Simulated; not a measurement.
# How far is PAW off for PaO?

```
Pa O
1.0
     0.00000    2.46130    2.46130
     2.46130    0.00000    2.46130
     2.46130    2.46130    0.00000
Pa O
1 1
Direct
  0.50000 0.50000 0.50000
  0.00000 0.00000 0.00000
```

Atoms are numbered in the order listed.

The cell is COD entry 1537781, as deposited and not checked against the literature; nothing was relaxed.

Where the f shell is localised, expect the real compound to differ from this run without U.

No spin–orbit coupling, which matters for the heavy atoms here.

Levels of theory: DFT, PBE, PAW with the program's default frozen-core files, scalar-relativistic; DFT, PBE, all-electron LAPW, scalar-relativistic.

For PAW: a Γ-centred 11×11×11 k mesh, Fermi–Dirac smearing of 0.01 eV, cutoff 420 eV, no spin polarisation. LAPW targets a basis error of 0.25 meV/atom. The runs share mesh, smearing and spin set-up. Plane-wave (PAW) pressures include the program's estimate of the Pulay term.

Stress and pressure are positive in compression.

Levels count from the Fermi level.

PAW results:

```json
{"quantity": "pressure (GPa)", "PAW": "1.35"}
{"quantity": "highest filled level at K (eV)", "PAW": "-2.185"}
{"quantity": "lowest empty level at K (eV)", "PAW": "0.116"}
{"quantity": "highest filled level at U (eV)", "PAW": "-2.185"}
{"quantity": "lowest empty level at U (eV)", "PAW": "0.116"}
{"quantity": "highest filled level at Γ (eV)", "PAW": "-0.914"}
{"quantity": "lowest empty level at Γ (eV)", "PAW": "0.041"}
```

(1) What does full-potential LAPW give for the same quantities?

Answers

(1) 
| quantity | LAPW |
| --- | --- |
| pressure (GPa) | 1.35 |
| highest filled level at K (eV) | -2.185 |
| lowest empty level at K (eV) | 0.118 |
| highest filled level at U (eV) | -2.185 |
| lowest empty level at U (eV) | 0.118 |
| highest filled level at Γ (eV) | -0.913 |
| lowest empty level at Γ (eV) | 0.039 |

Time and hardware: of two timed runs behind this (inputs of 2 atoms), the shorter needed 20 s of wall time and the longer 70 s, on one thread (processor not recorded). The program was a development build.
